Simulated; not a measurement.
Hf3Al4C6: Al-27 nuclear quadrupole resonance

Cell: a Materials Project structure (computed, not necessarily an observed phase), taken as it stands.

Space group R-3m:H (No. 166); a = 3.3287, c = 48.9097 Å, γ = 120.00°.

```
site  Wyckoff  site symmetry       x       y       z
 Hf1       6c             3m  0.0000  0.0000  0.6124
 Hf3       3a            -3m  0.0000  0.0000  0.0000
 Al4       6c             3m  0.0000  0.0000  0.2323
 Al5       6c             3m  0.0000  0.0000  0.8524
  C8       6c             3m  0.0000  0.0000  0.3059
  C9       6c             3m  0.0000  0.0000  0.1924
 C10       6c             3m  0.0000  0.0000  0.0824
```

One atom of each set is listed; the run and its k-mesh use a cell of 13 atoms with edges of 16.42, 16.42, 16.42 Å.

Level of theory: DFT, PBE, plane waves and PAW (field gradients read without the response of the frozen cores, which leaves them typically 4 to 6 % off), scalar-relativistic, 420 eV cutoff, Γ-centred 11×11×11 k-points, Fermi–Dirac smearing 0.05 eV.

Al-27: I = 5/2, Q = 146.6 mb (year-2017 value). Static lattice, zero field.

Problem. At which frequencies do the Al-27 NQR lines lie?

Solution. For I = 5/2 and η = 0 the lines are 3|C_Q|/20 and twice that; η pulls their ratio below 2.

```
site  atoms  V_zz (10²¹ V/m²)  C_Q (MHz)     η  line frequencies (MHz)
 Al4      2             -2.93      -10.4  0.00              1.56, 3.12
 Al5      2              4.61       16.4  0.00              2.45, 4.91
```

An axis of threefold or higher order runs through Al4 and Al5, so V_zz lies along it and η is zero.

With no gap above 0.1 eV, as in a metal, the gradients converge slowly in k; expect changes of a tenth or more on a denser mesh.

The run took 39 s of wall time (39 s of CPU time) and 1.2 GiB at its peak, on 1 thread of AMD EPYC 9R45 (Zen 5) (x86_64; 16 cores open to the job, memory cap 3.0 GiB, no GPU), a shared host with a load of 0.3 a core.
